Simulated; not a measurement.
# SiC (Moissanite 3C): band structure with LDA

**The experiment to reproduce.**

“Insight into the structural, elastic and electronic properties of a new orthorhombic 6O-SiC polytype”, 2020, pmc:7200658 quotes, for a bulk crystal of SiC: band gap 2.4 eV (indirect).

Crystal: SiC (Moissanite 3C).

```
Si C
1.0
     0.00000    2.17900    2.17900
     2.17900    0.00000    2.17900
     2.17900    2.17900    0.00000
Si C
1 1
Direct
  0.00000 0.00000 0.00000
  0.75000 0.75000 0.75000
```

* Program: an electronic-structure code
* Task: band structure
* Functional: LDA
* Potentials or basis: built-in PAW
* Cutoff: 420 eV (not typed: the program's choice for these potentials)
* k mesh: 10 × 10 × 10
* Occupations: fermi-dirac, width 0.05 eV
* Spin: no spin polarisation
* Path: [["G", "X", "W", "K", "G", "L", "U", "W", "L", "K"], ["U", "X"]]
* Points for each segment of the path: 14

- Pressure: -4.4 GPa
- Band gap on the k mesh: 1.32 eV, indirect (least direct gap 4.51 eV)
- Band gap along the path: 1.32 eV, indirect (least direct gap 4.51 eV)

Levels at the corners of the path, in eV from the valence-band top:
| point | band 2 | band 3 | band 4 | band 5 | band 6 | band 7 |
| --- | --- | --- | --- | --- | --- | --- |
| Γ | 0.00 | 0.00 | 0.00 | 6.27 | 7.20 | 7.20 |
| X | -7.82 | -3.19 | -3.19 | 1.32 | 4.19 | 13.82 |
| W | -7.03 | -5.02 | -4.71 | 5.14 | 9.33 | 9.36 |
| K | -7.28 | -5.57 | -2.60 | 3.04 | 7.65 | 11.70 |
| Γ | 0.00 | 0.00 | 0.00 | 6.27 | 7.20 | 7.20 |
| L | -8.55 | -1.06 | -1.06 | 5.38 | 7.14 | 7.14 |
| U | -7.28 | -5.57 | -2.60 | 3.04 | 7.65 | 11.70 |
| W | -7.03 | -5.02 | -4.71 | 5.14 | 9.33 | 9.36 |
| L | -8.55 | -1.06 | -1.06 | 5.38 | 7.14 | 7.14 |
| K | -7.28 | -5.57 | -2.60 | 3.04 | 7.65 | 11.70 |
| U | -7.28 | -5.57 | -2.60 | 3.04 | 7.65 | 11.70 |
| X | -7.82 | -3.19 | -3.19 | 1.32 | 4.19 | 13.82 |

Wall time 2.3 s on 2 threads of Intel(R) Xeon(R) Processor @ 2.70GHz, on a shared host, peak memory 0.3 GiB.

Against the measured gap of SiC, 2.4 eV (indirect; quoted in “Insight into the structural, elastic and electronic properties of a new orthorhombic 6O-SiC polytype”, 2020, pmc:7200658), the calculated 1.32 eV is off by -1.08 eV. The value is that of LDA, without temperature or zero-point motion. Semilocal functionals fall short of measured gaps as a rule.

Caveat: the pressure holds a Pulay correction of +0.4 GPa for the finite cutoff; the PAW data sets come from PBE, with cores solved anew for the run's functional, which leaves a small shift of forces and pressure.
